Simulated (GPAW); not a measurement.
CaCd in GPAW: convergence with convergence criteria

CaCd:

```
Cd Ca
1.0
     3.80926    0.00000    0.00000
     0.00000    3.80926    0.00000
     0.00000    0.00000    3.80926
Cd Ca
1 1
Direct
  0.50000 0.50000 0.50000
  0.00000 0.00000 0.00000
```

The cell comes from a database or a generator and needn't be the stable form of this composition.

```yaml
Program: GPAW 26.7.0
Task: convergence study
Functional: LDA
Potentials_or_basis: the program's PAW data sets (release 1.2.1) made for this functional
Cutoff: 600 eV
Basis: pw
k_mesh: 7 × 7 × 7
Occupations: fermi-dirac, width 0.05 eV
Spin: no spin polarisation
```

These are the settings of the first run; the series varies convergence criteria, with any setting tied to it.

Hardware: 1 thread of Arm Neoverse V1 (shared host).

| convergence criteria | energy less the tightest run, at zero smearing (meV/atom) | SCF cycles | CPU time (s) | peak memory (GiB) |
| --- | --- | --- | --- | --- |
| density=0.001 energy=0.01 eigenstates=0.0001 | 0.00 | 7 | 10 | 0.15 |
| default | 0.00 | 8 | 13 | 0.16 |
| density=1e-05 energy=1e-05 | 0.00 | 10 | 14 | 0.15 |
| density=1e-05 forces=0.0001 | 0.00 | 11 | 15 | 0.15 |
| density=1e-06 energy=1e-06 eigenstates=1e-10 | 0.00 | 11 | 16 | 0.15 |

Against the tightest run, the energy stays within 1 meV/atom from density=0.001 energy=0.01 eigenstates=0.0001 on. The tightest run that finished is the yardstick and may itself not be fully converged.
